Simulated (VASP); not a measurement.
# Li₂O: forms and broadenings of the independent-particle spectrum

Li₂O, Fm-3m (no. 225), 3 atoms in the cell. PBE, independent-particle dielectric function; PAW potentials O, Li_sv (PBE set).

## Input

INCAR.step1:
```
SYSTEM = Li2O
EDIFF = 1E-8
ENCUT = 580
ISMEAR = 0
KPAR = 4
LASPH = .TRUE.
LCHARG = .FALSE.
LEPSILON = .TRUE.
LWAVE = .FALSE.
PREC = Accurate
SIGMA = 0.02
```

INCAR.step2, as INCAR.step1 but for:
```
- LEPSILON = .TRUE.
- LWAVE = .FALSE.
+ LWAVE = .TRUE.
+ NBANDS = 46
```

INCAR.step3:
```
SYSTEM = Li2O
ALGO = None
CSHIFT = 0.1
EDIFF = 1E-7
ENCUT = 580
ISMEAR = 0
ISTART = 1
KPAR = 4
LASPH = .TRUE.
LCHARG = .FALSE.
LOPTICS = .TRUE.
LWAVE = .FALSE.
NBANDS = 46
NEDOS = 2000
NELM = 1
PREC = Accurate
SIGMA = 0.02
```

INCAR.step4, as INCAR.step3 but for:
```
+ LNABLA = .TRUE.
```

INCAR.step5, as INCAR.step4 but for:
```
- LNABLA = .TRUE.
+ IPEAD = 3
+ LPEAD = .TRUE.
```

INCAR.step6, as INCAR.step5 but for:
```
- IPEAD = 3
+ IPEAD = 1
```

INCAR.step7 changes the same tag again: IPEAD = 4.

INCAR.step8, as INCAR.step7 but for:
```
- CSHIFT = 0.1
- IPEAD = 4
- LPEAD = .TRUE.
+ CSHIFT = 0.05
```

INCAR.step9, as INCAR.step8 but for:
```
- CSHIFT = 0.05
+ CSHIFT = 0.03
```

INCAR.step10 changes the same tag again: CSHIFT = 0.3.

INCAR.step11, as INCAR.step10 but for:
```
- CSHIFT = 0.3
- ISMEAR = 0
+ CSHIFT = 0.1
+ ISMEAR = -5
```

INCAR.step12, as INCAR.step11 but for:
```
- ISMEAR = -5
- SIGMA = 0.02
+ ISMEAR = 0
+ SIGMA = 0.2
```

INCAR.step13, as INCAR.step12 but for:
```
- SIGMA = 0.2
+ OMEGAMAX = 12
+ SIGMA = 0.02
```

INCAR.step14, as INCAR.step13 but for:
```
- OMEGAMAX = 12
+ OMEGAMAX = 60
```

KPOINTS:
```
k-points
0
Gamma
  8 8 8
```

POSCAR:
```
Li2O
1.0
    0.0000000000      2.3268543819      2.3268543819
    2.3268543819      0.0000000000      2.3268543819
    2.3268543819      2.3268543819      0.0000000000
O Li
1 2
Direct
    0.0000000000      0.0000000000      0.0000000000
    0.2500000000      0.2500000000      0.2500000000
    0.7500000000      0.7500000000      0.7500000000
```

Commands (each step's output is kept before the next begins):
```
cat potpaw_PBE.64/O/POTCAR potpaw_PBE.64/Li_sv/POTCAR > POTCAR
cp INCAR.step1 INCAR
mpirun -np 4 vasp_std > vasp.out
rm WAVECAR CHG
cp INCAR.step2 INCAR
mpirun -np 4 vasp_std > vasp.out
cp INCAR.step3 INCAR
mpirun -np 4 vasp_std > vasp.out
cp INCAR.step4 INCAR
mpirun -np 4 vasp_std > vasp.out
cp INCAR.step5 INCAR
mpirun -np 4 vasp_std > vasp.out
cp INCAR.step6 INCAR
mpirun -np 4 vasp_std > vasp.out
cp INCAR.step7 INCAR
mpirun -np 4 vasp_std > vasp.out
cp INCAR.step8 INCAR
mpirun -np 4 vasp_std > vasp.out
cp INCAR.step9 INCAR
mpirun -np 4 vasp_std > vasp.out
cp INCAR.step10 INCAR
mpirun -np 4 vasp_std > vasp.out
cp INCAR.step11 INCAR
mpirun -np 4 vasp_std > vasp.out
cp INCAR.step12 INCAR
mpirun -np 4 vasp_std > vasp.out
cp INCAR.step13 INCAR
mpirun -np 4 vasp_std > vasp.out
cp INCAR.step14 INCAR
mpirun -np 4 vasp_std > vasp.out
```

## Result

- Direct gap on the mesh (eV): 5.12
- Gap on the mesh (eV): 4.93
- Bands: 46

One ground state, settings moved in the last step alone:

| Settings | ε at zero frequency | Mean energy of the absorption, weighted by Im ε (eV) | Time (s) |
|---|---|---|---|
| longitudinal form, CSHIFT 0.1 | 2.98 | 11.13 | 2 |
| transversal form (LNABLA) | 2.84 | 10.99 | 2 |
| finite differences (LPEAD), order 3 | 2.98 | 11.13 | 4 |
| finite differences (LPEAD), order 1 | 2.91 | 11.20 | 2 |
| finite differences (LPEAD), order 4 | 2.98 | 11.13 | 4 |
| CSHIFT 0.3 | 2.98 | 11.13 | 2 |
| tetrahedron method | 2.97 | 11.21 | 2 |
| SIGMA 0.2 | 2.98 | 11.13 | 2 |
| OMEGAMAX 12, which cuts the spectrum short | 2.23 | – | 2 |
| OMEGAMAX 60 | 2.96 | 11.13 | 2 |

The mean energy covers the spectrum up to 20 eV.

On the same mesh, density-functional perturbation theory with local fields gives ε = 2.93.

Limits: The 8×8×8 mesh is coarse for a spectrum: peaks stand apart that a denser mesh merges.

VASP 6.6.1 took 107 s on 4 cores (Intel Xeon Platinum 8488C (Sapphire Rapids)), a shared host.
